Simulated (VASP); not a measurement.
The system is WO3.

```
W O
1.0
     3.80620    0.00000    0.00000
     0.00000    3.80620    0.00000
     0.00000    0.00000    3.80620
W O
1 3
Direct
  0.00000 0.00000 0.00000
  0.00000 0.00000 0.50000
  0.00000 0.50000 0.00000
  0.50000 0.00000 0.00000
```

The cell comes from a database or a generator and needn't be the stable form of this composition.

```yaml
Program: VASP 6.6.1
Task: relaxation of cell and atoms
Functional: PBE
Potentials_or_basis: VASP PAW PBE potentials, release 64 (W_sv, O)
Cutoff: 600 eV
k_mesh: 8 × 8 × 8
Occupations: gaussian, width 0.02 eV
Spin: no spin polarisation
```

At the start: pressure 5.2 GPa; volume 13.79 Å³/atom.

Question: Where does the relaxation end?

Answer: Over 3 steps the energy falls by 4.7 meV/atom and the volume is 14.09 Å³/atom (+2.2 %); space group Pm-3m (No. 221, to 0.05 Å).

The path:
| step | energy change (eV) | largest force (eV/Å) | pressure (GPa) | volume (Å³) |
| --- | --- | --- | --- | --- |
| 1 | 0.0000 | 0.0000 | 5.21 | 55.14 |
| 2 | 0.0526 | 0.0000 | -8.97 | 58.80 |
| 3 | -0.0190 | 0.0000 | -0.05 | 56.35 |

Final structure:
```
W O
1.0
     3.83387    0.00000    0.00000
     0.00000    3.83387    0.00000
     0.00000    0.00000    3.83387
W O
1 3
Cartesian
  0.0000 0.0000 0.0000
  0.0000 0.0000 1.9169
  0.0000 1.9169 0.0000
  1.9169 0.0000 0.0000
```

The PBE cell relaxation behind this (4 atoms in its input) needed 43 s (wall time) on one MPI rank of Intel Xeon 6975P-C (Granite Rapids). The command was `mpirun -np 1 vasp_std > vasp.out`. The host was shared, so the time is rough.
